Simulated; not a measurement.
# SnS: relaxation

This session takes SnS and sets out to relax the crystal.

Method: DFT PBE+D3(BJ), scalar-relativistic, plane waves, PAW.

### Step 1. Starting point

Symmetry: Pnma, No. 62, orthorhombic system. Conventional cell: a = 11.200 Å, b = 3.987 Å, c = 4.334 Å, α = 90.00°, β = 90.00°, γ = 90.00°. Sn (site symmetry m) has 3 S at 2.63 to 2.67 Å as nearest neighbours. S (site symmetry m) is surrounded by 3 Sn at 2.63 to 2.67 Å.

Coordinates:

```cif
data_structure
_symmetry_space_group_name_H-M 'P 1'
_symmetry_Int_Tables_number 1
_cell_length_a 11.2000
_cell_length_b 3.9870
_cell_length_c 4.3340
_cell_angle_alpha 90.000
_cell_angle_beta 90.000
_cell_angle_gamma 90.000
_cell_volume 193.53
loop_
_atom_site_label
_atom_site_type_symbol
_atom_site_fract_x
_atom_site_fract_y
_atom_site_fract_z
_atom_site_occupancy
Sn1 Sn 0.11940 0.25000 0.11980 1
Sn2 Sn 0.38060 0.75000 0.61980 1
Sn3 Sn 0.61940 0.25000 0.38020 1
Sn4 Sn 0.88060 0.75000 0.88020 1
S1 S 0.85080 0.25000 0.47930 1
S2 S 0.64920 0.75000 0.97930 1
S3 S 0.35080 0.25000 0.02070 1
S4 S 0.14920 0.75000 0.52070 1
```

Source of the structure: the Crystallography Open Database.

### Step 2. Probe: one point at the start

File input.yaml:

```yaml
crystal:
  lattice:
    - [11.2, 0.0, 0.0]
    - [0.0, 3.987, 0.0]
    - [0.0, 0.0, 4.334]
  atoms:
    - { symbol: Sn, position: [0.1194, 0.25, 0.1198] }
    - { symbol: Sn, position: [0.3806, 0.75, 0.6198] }
    - { symbol: Sn, position: [0.6194, 0.25, 0.3802] }
    - { symbol: Sn, position: [0.8806, 0.75, 0.8802] }
    - { symbol: S, position: [0.8508, 0.25, 0.4793] }
    - { symbol: S, position: [0.6492, 0.75, 0.9793] }
    - { symbol: S, position: [0.3508, 0.25, 0.0207] }
    - { symbol: S, position: [0.1492, 0.75, 0.5207] }
basis:
  ecutwfc: 420
kpoints:
  mp_grid: { grid: [2, 4, 4] }
hamiltonian:
  xc: pbe
  dispersion: d3bj
scf:
  occupations: { method: gaussian, width: 0.1 }
output:
  forces: true
  stress: true
  eigenvalues: true
```

The run is started by

```sh
dft run input.yaml --threads 2 --pin off --max-ram 5120MiB --backend cpu --events-out ev --progress --plain --runs-dir out
```

What it wrote, cut to the lines that bear on the results:

```text
[...]
SCF converged after 6 iterations
Free energy (F): -27711.423304 eV
[...]
E sigma→0 (E₀):  -27711.423304 eV
Fermi energy:    8.730394 eV
[...]
--- Forces (eV/Å), atoms counted from 1 ---
  atom   1  Sn    -0.07761911     0.00000000    -0.05685169
  atom   2  Sn     0.07761911     0.00000000    -0.05685169
  atom   3  Sn    -0.07761911     0.00000000     0.05685169
  atom   4  Sn     0.07761911     0.00000000     0.05685169
  atom   5  S      0.10670357     0.00000000    -0.05536423
  atom   6  S     -0.10670357     0.00000000    -0.05536423
  atom   7  S      0.10670357     0.00000000     0.05536423
  atom   8  S     -0.10670357     0.00000000     0.05536423
[...]
--- Stress (GPa, compression-positive) ---
        0.455545       0.000000       0.000000
        0.000000       0.083923       0.000000
        0.000000       0.000000      -0.443390
  P = ⅓ Tr σ = 0.0320 GPa (0.320 kbar)
--- Band table (eV; the first three rows and the last of 18) ---
[...]
```

It took 5 s on 2 threads of Arm Neoverse V2, shared host; peak memory 0.5 GiB.

Read-out: pressure 0.0 GPa, largest force 0.12 eV/Å, gap on this mesh 0.99 eV. By this gap the next run takes a mesh of 2×6×6 and a smearing of 0.02 eV.

### Step 3. Full relaxation

Changes to input.yaml since step 2:

```diff
@@ -17,3 +17,3 @@
 kpoints:
-  mp_grid: { grid: [2, 4, 4] }
+  mp_grid: { grid: [2, 6, 6] }
 hamiltonian:
@@ -22,3 +22,3 @@
 scf:
-  occupations: { method: gaussian, width: 0.1 }
+  occupations: { method: gaussian, width: 0.02 }
 output:
@@ -27 +27,10 @@
   eigenvalues: true
+  write_density: true
+  write_potential: true
+  elf: true
+  volumetric_format: npy
+relax:
+  adjacent_minimum: "off"
+  f_tol: 0.02
+  max_steps: 70
+  cell: { stress_tol: 0.1 }
```

The run is started by

```sh
dft run input.yaml --threads 2 --pin off --max-ram 5120MiB --backend cpu --events-out ev --progress --plain --runs-dir out
```

What it wrote:

```text
Warning: RAYON_NUM_THREADS=2 ignored (pool sized by the plan → 2); use --threads N
Engine: dft, aarch64-unknown-linux-gnu
Pseudopotentials: kind: paw
Pseudopotential: Sn, paw, valence charge 14, recommended cutoff 420 eV (normal), Sn.paw
Pseudopotential: S, paw, valence charge 6, recommended cutoff 420 eV (normal), S.paw
Functional definition: PBE
  parameter kappa = 0.804
  parameter beta = 0.06672455060314922
  exchange = pbe_x(kappa = kappa, mu = beta*pi^2/3)
  correlation = pbe_c(beta = beta)
Crystal: 8 atoms, lattice volume = 193.532 Å³
Basis set: ecut = 420 eV, 3783 PW (Γ), exchange–correlation on 150×54×60 points (8 copies of the dense FFT grid, shifted against one another)
Bands: 48, of which v1, the nominal top of the filled ones, is band 40 counted from 1 (39 counted from 0)
Symmetry: 8 space group operations
Space group: Pnma (ITA 62), of the structure as read, at distance tolerance 5.8e-5 Å
k-points: 32 of 72
Non-local potential: Sn, projectors of the file, l = 0: 2, l = 1: 2, l = 2: 2, l = 3: 2
Non-local potential: S, projectors of the file, l = 0: 2, l = 1: 2, l = 2: 2
PAW form: soft (Blöchl's): semilocal exchange-correlation on the pseudo side does not see the compensation charge
PAW one-centre angular grid: Sn, 590 points (default); XC on 64 Gauss nodes
PAW one-centre angular grid: S, 110 points (default); XC on 64 Gauss nodes
Initial density: superposition of atomic densities (neutral atoms: chi_scale 0, normalization atom), corrected by the library's trained network
Initial wavefunctions: pseudopotential atomic-orbital guess
Functional: x = pbe(κ = 0.804, μ = 0.2195149727645171), c = pbe(β = 0.06672455060314922)
SCF iter   1: F=—  HF=-27711.391480 eV  |F-HF|=—  |Δ(HF+E_count)|=         —  Δρ=1.62e-3  dr2=7.77e-3  ethr=1.77e-3  ⟨swp⟩=7.5  Hψ=6467  notcnv=0
preconditioner: auto → Resta (q_TF=auto, 2.355 Å⁻¹)  ε∞=3.2  [insulator: Δε(μ)=0.835 eV  Ē_g=16.254 eV  σ=0.020 eV  W_gap=1.00  n_scr=48 (ndim 8)  ℏωp=23.9 eV  f_vac=0.000  D(μ)=0.00/eV (n_scr^D=0)  ε∞_Penn≈3.2]
SCF iter   2: F=—  HF=-27711.388006 eV  |F-HF|=—  |Δ(HF+E_count)|=   3.47e-3  Δρ=7.14e-4  dr2=7.34e-4  ethr=9.72e-6  ⟨swp⟩=2.5  Hψ=3276  notcnv=0  defer=94
SCF iter   3: F=—  HF=-27711.388292 eV  |F-HF|=—  |Δ(HF+E_count)|=   2.86e-4  Δρ=3.68e-4  dr2=1.76e-4  ethr=9.17e-7  ⟨swp⟩=3.0  Hψ=2782  notcnv=0  defer=94
SCF iter   4: F=—  HF=-27711.388497 eV  |F-HF|=—  |Δ(HF+E_count)|=   2.05e-4  Δρ=7.31e-5  dr2=8.71e-6  ethr=2.20e-7  ⟨swp⟩=2.0  Hψ=1954  notcnv=0  defer=94
SCF iter   5: F=—  HF=-27711.388384 eV  |F-HF|=—  |Δ(HF+E_count)|=   1.13e-4  Δρ=1.24e-5  dr2=2.62e-7  ethr=1.09e-8  ⟨swp⟩=3.0  Hψ=2722  notcnv=0  defer=94
SCF iter   6: F=-27711.388384 eV  HF=-27711.388384 eV  |F-HF|=1.98e-8  |Δ(HF+E_count)|=   1.71e-7  Δρ=4.02e-6  dr2=2.49e-8  ethr=1.25e-10  ⟨swp⟩=14.2  Hψ=11253  notcnv=0
SCF 1 converged in 6 iterations: F = -27711.388384 eV  dr2 = 2.49e-8
relax step   1: F+E_penalty+E_count = -27711.38838440 eV  Δ(F+E_penalty+E_count) = +0.000e0 eV  max|allowed force component| = 1.043e-1 eV/Å  Δτ_max = 0.0000 Å  P = +0.055 GPa  Ω = 193.532 Å³  (6 SCF iters, dr2 threshold 1.00e-7 eV, accepted)
Crystal: 8 atoms, lattice volume = 186.539 Å³
Basis set: ecut = 420 eV, 3647 PW (Γ), exchange–correlation on 150×54×60 points (8 copies of the dense FFT grid, shifted against one another)
Initial density: handed on by an earlier stage of this run
Initial wavefunctions: those handed on with the density
iter 1 solved again at ethr=1.70e-5 eV; its pass at ethr=3.10e-3 eV (dr2=1.36e-2 eV) is discarded
SCF iter   1: F=—  HF=-27711.377784 eV  |F-HF|=—  |Δ(HF+E_count)|=         —  Δρ=3.04e-3  dr2=1.50e-2  ethr=1.70e-5  ⟨swp⟩=2.7  Hψ=8404  notcnv=0
preconditioner: auto → Resta (q_TF=auto, 2.369 Å⁻¹)  ε∞=3.2  [insulator: Δε(μ)=0.641 eV  Ē_g=16.270 eV  σ=0.020 eV  W_gap=1.00  n_scr=48 (ndim 8)  ℏωp=24.3 eV  f_vac=0.000  D(μ)=0.00/eV (n_scr^D=0)  ε∞_Penn≈3.2]
SCF iter   2: F=—  HF=-27711.375337 eV  |F-HF|=—  |Δ(HF+E_count)|=   2.45e-3  Δρ=1.65e-3  dr2=3.26e-3  ethr=1.70e-5  ⟨swp⟩=2.4  Hψ=2364  notcnv=0
SCF iter   3: F=—  HF=-27711.375068 eV  |F-HF|=—  |Δ(HF+E_count)|=   2.68e-4  Δρ=3.04e-4  dr2=1.43e-4  ethr=4.08e-6  ⟨swp⟩=2.5  Hψ=2147  notcnv=0
SCF iter   4: F=—  HF=-27711.374917 eV  |F-HF|=—  |Δ(HF+E_count)|=   1.52e-4  Δρ=5.17e-5  dr2=4.57e-6  ethr=1.79e-7  ⟨swp⟩=3.0  Hψ=2860  notcnv=0
iter 5 did not close the SCF: its close was put off for the readings that it lacked (scf_convergence_deferred on its scf_iter line)
SCF iter   5: F=-27711.374918 eV  HF=-27711.374918 eV  |F-HF|=2.23e-8  |Δ(HF+E_count)|=   1.45e-6  Δρ=1.27e-5  dr2=2.93e-7  ethr=5.71e-9  ⟨swp⟩=2.0  Hψ=2784  notcnv=0
SCF iter   6: F=-27711.374918 eV  HF=-27711.374918 eV  |F-HF|=3.61e-9  |Δ(HF+E_count)|=   7.75e-8  Δρ=2.92e-6  dr2=1.52e-8  ethr=3.67e-10  ⟨swp⟩=8.7  Hψ=11287  notcnv=0
SCF 2 converged in 6 iterations: F = -27711.374918 eV  dr2 = 1.52e-8
relax step   2: F+E_penalty+E_count = -27711.37491820 eV  Δ(F+E_penalty+E_count) = +1.347e-2 eV  max|allowed force component| = 1.600e-1 eV/Å  Δτ_max = 0.0764 Å  P = +0.536 GPa  Ω = 186.539 Å³  energy of the carried Pulay correction = +1.397e-3 eV  (6 SCF iters, dr2 threshold 6.80e-7 eV, rejected (line search))
Crystal: 8 atoms, lattice volume = 190.855 Å³
Basis set: ecut = 420 eV, 3731 PW (Γ), exchange–correlation on 150×54×60 points (8 copies of the dense FFT grid, shifted against one another)
iter 1 solved again at ethr=1.21e-5 eV; its pass at ethr=3.10e-3 eV (dr2=9.65e-3 eV) is discarded
SCF iter   1: F=—  HF=-27711.399839 eV  |F-HF|=—  |Δ(HF+E_count)|=         —  Δρ=2.60e-3  dr2=1.01e-2  ethr=1.21e-5  ⟨swp⟩=2.7  Hψ=8477  notcnv=0
preconditioner: auto → Resta (q_TF=auto, 2.360 Å⁻¹)  ε∞=3.2  [insulator: Δε(μ)=0.770 eV  Ē_g=16.288 eV  σ=0.020 eV  W_gap=1.00  n_scr=48 (ndim 8)  ℏωp=24.0 eV  f_vac=0.000  D(μ)=0.00/eV (n_scr^D=0)  ε∞_Penn≈3.2]
SCF iter   2: F=—  HF=-27711.398365 eV  |F-HF|=—  |Δ(HF+E_count)|=   1.47e-3  Δρ=1.40e-3  dr2=2.33e-3  ethr=1.21e-5  ⟨swp⟩=3.0  Hψ=2952  notcnv=0
SCF iter   3: F=—  HF=-27711.398288 eV  |F-HF|=—  |Δ(HF+E_count)|=   7.74e-5  Δρ=2.76e-4  dr2=1.39e-4  ethr=2.91e-6  ⟨swp⟩=2.1  Hψ=2099  notcnv=0
SCF iter   4: F=—  HF=-27711.398298 eV  |F-HF|=—  |Δ(HF+E_count)|=   1.08e-5  Δρ=5.03e-5  dr2=4.16e-6  ethr=1.74e-7  ⟨swp⟩=3.0  Hψ=2816  notcnv=0
SCF iter   5: F=—  HF=-27711.398315 eV  |F-HF|=—  |Δ(HF+E_count)|=   1.63e-5  Δρ=1.43e-5  dr2=4.93e-7  ethr=5.20e-9  ⟨swp⟩=2.0  Hψ=2816  notcnv=0
SCF iter   6: F=—  HF=-27711.398315 eV  |F-HF|=—  |Δ(HF+E_count)|=   1.35e-7  Δρ=3.79e-6  dr2=2.76e-8  ethr=6.16e-10  ⟨swp⟩=2.3  Hψ=2757  notcnv=0
SCF iter   7: F=—  HF=-27711.398315 eV  |F-HF|=—  |Δ(HF+E_count)|=   1.25e-8  Δρ=8.66e-7  dr2=1.41e-9  ethr=3.45e-11  ⟨swp⟩=2.0  Hψ=2509  notcnv=0
SCF iter   8: F=-27711.398315 eV  HF=-27711.398315 eV  |F-HF|=7.28e-11  |Δ(HF+E_count)|=  7.68e-10  Δρ=2.54e-7  dr2=1.32e-10  ethr=1.00e-12  ⟨swp⟩=7.5  Hψ=8090  notcnv=0
SCF 3 converged in 8 iterations: F = -27711.398315 eV  dr2 = 1.32e-10
relax step   3: F+E_penalty+E_count = -27711.39831495 eV  Δ(F+E_penalty+E_count) = -9.931e-3 eV  max|allowed force component| = 2.528e-2 eV/Å  Δτ_max = 0.0245 Å  P = +0.153 GPa  Ω = 190.855 Å³  energy of the carried Pulay correction = +5.287e-4 eV  (8 SCF iters, accepted)
[... 11 lines left out ...]
relax step   4: F+E_penalty+E_count = -27711.39820490 eV  Δ(F+E_penalty+E_count) = +1.101e-4 eV  max|allowed force component| = 4.010e-2 eV/Å  Δτ_max = 0.0230 Å  P = -0.256 GPa  Ω = 191.438 Å³  energy of the carried Pulay correction = +4.129e-4 eV  (5 SCF iters, dr2 threshold 1.87e-7 eV, accepted)
[... 10 lines left out ...]
relax step   5: F+E_penalty+E_count = -27711.40006937 eV  Δ(F+E_penalty+E_count) = -1.864e-3 eV  max|allowed force component| = 2.193e-2 eV/Å  Δτ_max = 0.0094 Å  P = -0.031 GPa  Ω = 190.888 Å³  energy of the carried Pulay correction = +5.223e-4 eV  (5 SCF iters, dr2 threshold 5.03e-7 eV, accepted)
[... 11 lines left out ...]
relax step   6: F+E_penalty+E_count = -27711.40044009 eV  Δ(F+E_penalty+E_count) = -3.707e-4 eV  max|allowed force component| = 1.354e-2 eV/Å  Δτ_max = 0.0182 Å  P = +0.048 GPa  Ω = 190.450 Å³  energy of the carried Pulay correction = +6.095e-4 eV  (6 SCF iters, dr2 threshold 3.01e-8 eV, accepted)
Initial wavefunctions: pseudopotential atomic-orbital guess (no wavefunctions were taken with the density)
iter 1 solved again at ethr=3.78e-7 eV; its pass at ethr=3.10e-3 eV (dr2=3.02e-4 eV) is discarded
SCF iter   1: F=—  HF=-27711.399951 eV  |F-HF|=—  |Δ(HF+E_count)|=         —  Δρ=1.89e-5  dr2=9.52e-8  ethr=3.78e-7  ⟨swp⟩=3.1  Hψ=10220  notcnv=0
eigensolver tolerance schedule: the retry pair's looser diagonalisation over-reported the residual by 3176.84 of it (diagonalisation noise at 0.63 of the residual, at the tolerance the schedule requests for it); recorded, not acted on — ethr = c·dr2/N_el stays at c = 1.0e-1
preconditioner: auto → Resta (q_TF=auto, 2.361 Å⁻¹)  ε∞=3.2  [insulator: Δε(μ)=0.770 eV  Ē_g=16.265 eV  σ=0.020 eV  W_gap=1.00  n_scr=48 (ndim 8)  ℏωp=24.1 eV  f_vac=0.000  D(μ)=0.00/eV (n_scr^D=0)  ε∞_Penn≈3.2]
SCF iter   2: F=—  HF=-27711.399906 eV  |F-HF|=—  |Δ(HF+E_count)|=   4.54e-5  Δρ=9.80e-6  dr2=2.65e-8  ethr=1.19e-10  ⟨swp⟩=3.7  Hψ=3332  notcnv=0
SCF iter   3: F=—  HF=-27711.399906 eV  |F-HF|=—  |Δ(HF+E_count)|=   1.01e-7  Δρ=1.61e-6  dr2=2.90e-9  ethr=3.32e-11  ⟨swp⟩=2.0  Hψ=2816  notcnv=0
SCF iter   4: F=-27711.399906 eV  HF=-27711.399906 eV  |F-HF|=1.16e-10  |Δ(HF+E_count)|=  5.82e-10  Δρ=5.45e-7  dr2=2.57e-10  ethr=1.00e-12  ⟨swp⟩=5.8  Hψ=8676  notcnv=0
SCF 7 converged in 4 iterations: F = -27711.399906 eV  dr2 = 2.57e-10
relax step   7: F+E_penalty+E_count = -27711.39990590 eV  Δ(F+E_penalty+E_count) = +5.342e-4 eV  max|allowed force component| = 1.353e-2 eV/Å  Δτ_max = 0.0000 Å  P = +0.047 GPa  Ω = 190.450 Å³  stress off target by 7.68e-2 GPa  SCF on the basis re-selected at this cell (its energy is not comparable with the rows above)  (4 SCF iters)
basis re-selected at this cell: Δ(F+E_penalty+E_count) = +5.342e-4 eV, ΔP = -0.001 GPa vs the last step (what re-selecting the basis moved, of the pressure what is left beyond the Pulay correction that the steps carried, after the strain that the cell walked since its last selection, with what the two solves' SCF thresholds leave and, on support functions, any second-order correction that the steps lacked; it is no measure of the basis error at this ecutwfc). This SCF's stress stands 7.68e-2 GPa from its target on what of the cell is left free (relax.cell.stress_tol is 1.00e-1 GPa) and its largest allowed force component is 1.35e-2 eV/Å (relax.f_tol is 2.00e-2 eV/Å): within both
SCF converged after 4 iterations
Free energy (F): -27711.399906 eV
Harris-Foulkes:  -27711.399906 eV  (|F-HF|=1.16e-10)
Internal energy: -27711.399906 eV  (E = F + TS)
E sigma→0 (E₀):  -27711.399906 eV
Fermi energy:    8.876639 eV
--- Per-component energies (eV) ---
  E_band       = -388.171594
  E_kinetic    = 1169.408268
  E_local      = -4224.197792  (includes V_loc(G=0)·N_el)
  E_nonlocal   = -16.254598
  E_hartree    = 2421.604256
  E_xc         = -1921.754816
  E_vxc        = -736.596369  (∫ρ·V_xc dr)
  E_paw        = -18936.094060  (= ΣΔE_a)
  E_vpaw       = -1423.740346  (= ΣTr[D̂ρ^β])
  E_aug_tail   = 0.000005  (compensation charges beyond the density's cutoff)
  E_ewald      = -6201.338664
  E_disp       = -2.772504  (pairwise vdW)
  E_smearing   = -0.000000  (= −TS)
  E_closure    = -0.000000  (closes the sum)
  Σ components = -27711.399906   (vs F -27711.399906, Δ=0.00e0)
--- Forces (eV/Å), atoms counted from 1 ---
  atom   1  Sn    -0.00845927     0.00000000     0.00883643
  atom   2  Sn     0.00845927     0.00000000     0.00883643
  atom   3  Sn    -0.00845927     0.00000000    -0.00883643
  atom   4  Sn     0.00845927     0.00000000    -0.00883643
  atom   5  S      0.01353491     0.00000000     0.01349259
  atom   6  S     -0.01353491     0.00000000     0.01349259
  atom   7  S      0.01353491     0.00000000    -0.01349259
  atom   8  S     -0.01353491     0.00000000    -0.01349259
  max |Σ_I F_I| component: 5.20e-18 eV/Å
--- Stress (GPa, compression-positive) ---
        0.076838       0.000000       0.000000
        0.000000       0.041218       0.000000
        0.000000       0.000000       0.022175
  P = ⅓ Tr σ = 0.0467 GPa (0.467 kbar)
--- Band table (eV; the first three rows and the last of 32) ---
  k-point 0: bands = ["-12.8164", "-12.7991", "-12.7961", "-12.7903", "-12.7841", "-12.7790", "-12.7766", "-12.7766", "-12.7758", "-12.7732", "-12.7697", "-12.7625", "-12.7557", "-12.7495", "-12.7309", "-12.7271", "-12.7171", "-12.7147", "-12.7065", "-12.6937", "-5.3829", "-5.0411", "-4.1203", "-3.5910", "1.2841", "2.4686", "2.8562", "3.8284", "3.8333", "4.8914", "4.9200", "4.9623", "5.3101", "5.4190", "6.0096", "6.3668", "6.5578", "7.1654", "7.7481", "7.8923", "9.2911", "11.5921", "11.6289", "11.7018", "12.0022", "12.2455", "12.9054", "13.3929"]
  k-point 1: bands = ["-12.8143", "-12.7973", "-12.7964", "-12.7891", "-12.7862", "-12.7825", "-12.7775", "-12.7750", "-12.7725", "-12.7710", "-12.7683", "-12.7628", "-12.7540", "-12.7496", "-12.7314", "-12.7256", "-12.7188", "-12.7158", "-12.7056", "-12.6945", "-5.2440", "-4.9133", "-4.0929", "-3.6201", "0.8505", "2.1326", "2.4683", "3.1630", "3.5665", "5.0647", "5.0715", "5.4713", "5.5840", "6.0695", "6.1172", "6.6137", "6.7510", "7.4397", "7.7475", "7.9054", "9.4669", "10.6702", "11.5316", "11.7073", "11.7095", "11.9101", "12.7003", "12.9691"]
  k-point 2: bands = ["-12.8089", "-12.7982", "-12.7935", "-12.7899", "-12.7880", "-12.7880", "-12.7792", "-12.7762", "-12.7704", "-12.7643", "-12.7638", "-12.7589", "-12.7533", "-12.7490", "-12.7307", "-12.7227", "-12.7227", "-12.7178", "-12.7031", "-12.6968", "-4.8688", "-4.5666", "-4.1224", "-3.7726", "0.2951", "1.2395", "1.6853", "2.4105", "3.8563", "5.3062", "5.5543", "5.8971", "6.2876", "6.3372", "6.4103", "6.6447", "7.1177", "7.8826", "8.0358", "8.4286", "9.6224", "10.1920", "10.3467", "10.5587", "11.1481", "11.3741", "11.5871", "12.0415"]
  k-point 31: bands = ["-12.8142", "-12.8142", "-12.8142", "-12.8142", "-12.7768", "-12.7768", "-12.7768", "-12.7768", "-12.7601", "-12.7601", "-12.7601", "-12.7601", "-12.7347", "-12.7347", "-12.7347", "-12.7347", "-12.7062", "-12.7062", "-12.7062", "-12.7062", "-3.7950", "-3.7950", "-3.7950", "-3.7950", "1.7816", "1.7816", "1.7816", "1.7816", "3.6760", "3.6760", "3.6760", "3.6760", "4.5301", "4.5301", "4.5301", "4.5301", "6.7630", "6.7630", "6.7630", "6.7630", "11.1164", "11.1164", "11.1164", "11.1164", "13.1530", "13.1530", "13.1530", "13.1530"]
--- Relaxed structure (6 steps of the walk, 5 accepted, 1 SCFs on fresh bases) ---
  F+E_penalty+E_count = -27711.39990590 eV   max|allowed force component| = 1.353e-2 eV/Å   (the final SCF, on the basis selected at the relaxed cell)
  cell:  # Å, volume = 190.4496 Å³
    - [11.203415102905826, 0.0, 0.0]
    - [0.0, 4.003071283466669, 0.0]
    - [0.0, 0.0, 4.2465496460698535]
  atoms:
    - { symbol: Sn, position: [0.11908000096011499, 0.25, 0.10809163083807805] }
    - { symbol: Sn, position: [0.3809199990398851, 0.7500000000000001, 0.608091630838078] }
    - { symbol: Sn, position: [0.619080000960115, 0.25, 0.39190836916192207] }
    - { symbol: Sn, position: [0.880919999039885, 0.7500000000000001, 0.8919083691619221] }
    - { symbol: S, position: [0.8520094534740649, 0.25, 0.4765188122012252] }
    - { symbol: S, position: [0.6479905465259351, 0.7500000000000001, 0.9765188122012254] }
    - { symbol: S, position: [0.35200945347406487, 0.25, 0.023481187798774766] }
    - { symbol: S, position: [0.14799054652593516, 0.7500000000000001, 0.523481187798775] }
```

It took 67 s on 2 threads of Arm Neoverse V2, shared host; peak memory 0.58 GiB.

Relaxation path:

```
step  E - E(step 1) (eV/cell)  largest force component (eV/Å)  pressure (GPa)  volume (Å³)
   1                   0.0000                          0.1043            0.05       193.53
   2                   0.0135                          0.1600            0.54       186.54
   3                  -0.0099                          0.0253            0.15       190.86
   4                  -0.0098                          0.0401           -0.26       191.44
   5                  -0.0117                          0.0219           -0.03       190.89
   6                  -0.0121                          0.0135            0.05       190.45
   7                  -0.0115                          0.0135            0.05       190.45
```

Step 1 is the start. Step 7 repeats the geometry before it on a plane-wave basis chosen anew for that cell, so its energy need not be comparable with the rows above. Step 2 was tried and not accepted.

|  | before | after | change |
| --- | --- | --- | --- |
| a (Å) | 11.200 | 11.203 | 0.0 % |
| b (Å) | 3.987 | 4.003 | +0.4 % |
| c (Å) | 4.334 | 4.247 | -2.0 % |
| volume (Å³/atom) | 24.19 | 23.81 | -1.6 % |
| shortest distance (Å) | 2.627 | 2.634 | +0.3 % |
| space group (0.01 Å) | Pnma | Pnma | same |

Forces and stress were held to the start's 8 operations: a distortion of lower symmetry was not tested.

Density in a lattice plane of the grid's cell (edges 11.20 and 4.25 Å, at 0.250 of the third edge), which holds Sn and S.

Ten even steps from '0' (0.03 e/Å³) to '9' (14.54 e/Å³):
```
000000000000000000000000
000000000000000000000000
000000000000000000000000
000000000000002310000000
000000000000004920000000
001200000000001200000000
004930000000000000000000
002310000000000000000000
```
Columns run along the first of these edges and rows up along the second, over one cell in 24 and 8 even steps from the bottom left corner. Atoms in the plane (fractional): Sn at (0.12, 0.11), Sn at (0.62, 0.39), S at (0.85, 0.48), S at (0.35, 0.02).

ELF in the same plane.

Ten even steps from '0' (0.00) to '9' (0.89):
```
364432698885000000011100
023210257741023210257741
000000011100364432698885
100100000001552023891198
122221023311440012796897
243132379972243132389972
440012796897122221023311
542022790298100100000001
```
Columns run along the first of these edges and rows up along the second, over one cell in 24 and 8 even steps from the bottom left corner. Atoms in the plane (fractional): Sn at (0.12, 0.11), Sn at (0.62, 0.39), S at (0.85, 0.48), S at (0.35, 0.02).

Both are smooth fields of the valence electrons: close to the nuclei they are not physical.

Outside the cores ELF peaks at 0.90 beside S, off the lines to its neighbours, 0.8 Å from S; 0.87 in the shell around S, 0.8 Å from S; 0.57 beside Sn, off the lines to its neighbours, 1.3 Å from Sn.

(Part 1 of 2 ends here.)
